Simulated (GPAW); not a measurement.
The system is CaO.

```
CELL_PARAMETERS angstrom
0.00000 2.40356 2.40356
2.40356 0.00000 2.40356
2.40356 2.40356 0.00000
ATOMIC_POSITIONS crystal
Ca 0.00000 0.00000 0.00000
O 0.50000 0.50000 0.50000
```

The cell is a database's computed one.

* Program: GPAW 26.7.0
* Task: relaxation of cell and atoms
* Functional: PBEsol
* Dispersion: D4
* Potentials or basis: PAW data sets generated in the run's folder for this functional
* Cutoff: 800 eV
* Basis: pw
* k mesh: 10 × 10 × 10
* Occupations: fermi-dirac, width 0.05 eV
* Spin: no spin polarisation

At the start: pressure -3.3 GPa; volume 13.89 Å³/atom.

Task: Where does the relaxation end?

Result: Over 3 steps the energy falls by 4.0 meV/atom and the volume is 13.47 Å³/atom (-3.0 %); space group Fm-3m (No. 225, to 0.05 Å).

The path:
| step | energy change (eV) | largest force (eV/Å) | pressure (GPa) | volume (Å³) |
| --- | --- | --- | --- | --- |
| 1 | 0.0000 | 0.0000 | -3.26 | 27.77 |
| 2 | -0.0030 | 0.0000 | -2.62 | 27.60 |
| 3 | -0.0079 | 0.0000 | 0.10 | 26.94 |

Final structure:
```
Ca O
1.0
     0.00000    2.37936    2.37936
     2.37936    0.00000    2.37936
     2.37936    2.37936    0.00000
Ca O
1 1
Direct
  0.00000 0.00000 0.00000
  0.50000 0.50000 0.50000
```

Caveat: the real-space grid changes only in steps as the cell moves.

Timing: the PBEsol+D4 cell relaxation behind this (2 atoms in its input) took 2.2 min of wall time on one thread of Arm Neoverse V1. The host was shared with other jobs, which can slow a run.
